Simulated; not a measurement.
**BaBrF (P4/nmm), frozen normal mode**

Level of theory: DFT PBEsol, scalar-relativistic, plane waves, PAW. Cutoff 420 eV, Γ-centred 6×6×4 k-points, Gaussian smearing of 0.05 eV. Spin–orbit coupling is left out, which matters for the heavy elements here. No spin polarisation. Energies are free energies at this smearing, counted from the undisturbed cell; pressure is positive in compression.

The undisturbed cell (relaxed at this level; it needn't be the usual structure):

```
CELL_PARAMETERS angstrom
4.45747 0.00000 0.00000
0.00000 4.45747 0.00000
0.00000 0.00000 7.38854
ATOMIC_POSITIONS crystal
Ba 0.50000 0.00000 0.19188
Ba 0.00000 0.50000 0.80812
Br 0.50000 0.00000 0.64819
Br 0.00000 0.50000 0.35181
F 0.00000 0.00000 0.00000
F 0.50000 0.50000 0.00000
```

A zone-centre mode of this cell is frozen in: each atom moves by x times its row below, so x is the largest displacement.
```
atom ux uy uz
 Ba1   0.655   0.655  0.000
 Ba2  -0.655  -0.655  0.000
 Br3  -0.707  -0.707  0.000
 Br4   0.707   0.707  0.000
  F5   0.144  -0.144  0.000
  F6  -0.144   0.144  0.000
```

```
  x (Å)  ΔE (meV/cell) force along the mode (eV/Å) pressure (GPa) gap on the mesh (eV)
-0.1200           56.9                         0.95             0.1                  4.60
-0.0600              ?                            ?             0.0                  4.65
 0.0000            0.0                         0.00             0.0                  4.67
 0.0150            0.9                        -0.12             0.0                  4.66
 0.0300            3.5                        -0.24             0.0                  4.66
 0.0450            8.0                            ?             0.0                  4.65
 0.0750           22.2                        -0.59             0.0                  4.64
 0.0900           32.0                        -0.71             0.1                  4.63
 0.1050           43.5                        -0.83             0.1                  4.62
```

By symmetry 0.1200 repeats -0.1200, -0.0900 repeats 0.0900, 0.0600 repeats -0.0600, -0.0300 repeats 0.0300 in energy; the slope of the energy along the path changes sign there.

(1) Give the withheld values.

Results:

(1) ΔE (meV/cell) at x (Å) = -0.0600: 14.2; force along the mode (eV/Å) at x (Å) = -0.0600: 0.47; force along the mode (eV/Å) at x (Å) = 0.0450: -0.35.

Cost: 9 runs of about 1.4 core-minutes in all, on Intel Xeon Platinum 8375C (Ice Lake) (shared hosts).